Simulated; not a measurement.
A 2-atom cell of BaO started from a crystallographic database, relaxed with r2SCAN. It is cubic, Fm-3m (No. 225); conventional cell a = 5.544 Å, 21.30 Å³ an atom. Ba has 6 O at 2.77 Å; O has 6 Ba at 2.77 Å.

The axes x, y and z are those of this cell:
```xyz
2
Lattice="0.0000 2.7719 2.7719 2.7719 0.0000 2.7719 2.7719 2.7719 0.0000" Properties=species:S:1:pos:R:3 pbc="T T T"
Ba    0.0000    0.0000    0.0000
O     2.7719    2.7719    2.7719
```

Unstrained: With PBE the gap is 2.050 eV and direct, at X. With r2SCAN the gap is 2.376 eV and direct, at X. HSE06 gives a direct gap of 3.322 eV at X. Meshes: PBE 8×8×8, r2SCAN 8×8×8, HSE06 6×6×6. Strains are changes of length per length, and xy shears are angles. After each strain the atoms were relaxed again with r2SCAN within the symmetry that the strain leaves, so tilts or polar shifts that break it weren't tested; points keep the names that they have in the unstrained zone. No spin polarisation and no zero-point or thermal motion.

Task: Estimate what uniaxial -0.66 % along y, other directions held does to the gap.

Result: PBE: the gap goes from 2.050 to 1.987 eV (-0.063 eV). r2SCAN: the gap goes from 2.376 to 2.312 eV (-0.064 eV). HSE06: the gap goes from 3.322 to 3.260 eV (-0.062 eV). The r2SCAN energy rises by 0.4 meV an atom.

Task: Estimate what xy shear, engineering strain (angle) +4.15 % does to the gap.

Result: PBE: the gap goes from 2.050 to 2.046 eV (-0.004 eV); the edges move from X to X → X [(1/2, 0, 1/2)]; least and direct gap lie within 0.04 eV, so its kind isn't settled. r2SCAN: the gap goes from 2.376 to 2.373 eV (-0.003 eV); the edges move from X to X → X [(1/2, 0, 1/2)]; least and direct gap lie within 0.04 eV, so its kind isn't settled. HSE06: the gap goes from 3.322 to 3.318 eV (-0.004 eV); the edges move from X to X → X [(1/2, 0, 1/2)]; least and direct gap lie within 0.04 eV, so its kind isn't settled. The r2SCAN energy rises by 4.0 meV an atom.

Task: Apply epitaxial +1.14 % in the xy plane, free normal strain -0.80 %. How far does the gap move, against the unstrained cell?

Result: PBE: the gap goes from 2.050 to 1.980 eV (-0.070 eV). r2SCAN: the gap goes from 2.376 to 2.302 eV (-0.074 eV). HSE06: the gap goes from 3.322 to 3.256 eV (-0.066 eV). The r2SCAN energy rises by 2.4 meV an atom.

Task: Apply isotropic -4.88 % on every length. How far does the gap move, against the unstrained cell?

Result: PBE: the gap goes from 2.050 to 1.424 eV (-0.626 eV). r2SCAN: the gap goes from 2.376 to 1.745 eV (-0.631 eV). HSE06: the gap goes from 3.322 to 2.676 eV (-0.646 eV). The r2SCAN energy rises by 129.2 meV an atom.

The runs are scalar-relativistic, without spin-orbit coupling.

The meshes of the hybrids are coarse, so their gaps aren't converged to the digits shown.

Wall-clock times with 2 atoms in the input: PBE single point (5 runs), 0.61 to 1.4 s each; r2SCAN single point (5 runs), 1.2 to 2.8 s each; HSE06 single point (5 runs), 23 to 46 s each. They ran on 4 threads of Arm Neoverse V1. Launch command: `dft run input.yaml --threads 4 --pin off --max-ram 5529MiB --backend cpu --events-out ev --progress --plain --runs-dir out`. Each time covers all that its run computed. The hosts were shared with other jobs. The program was a development build.
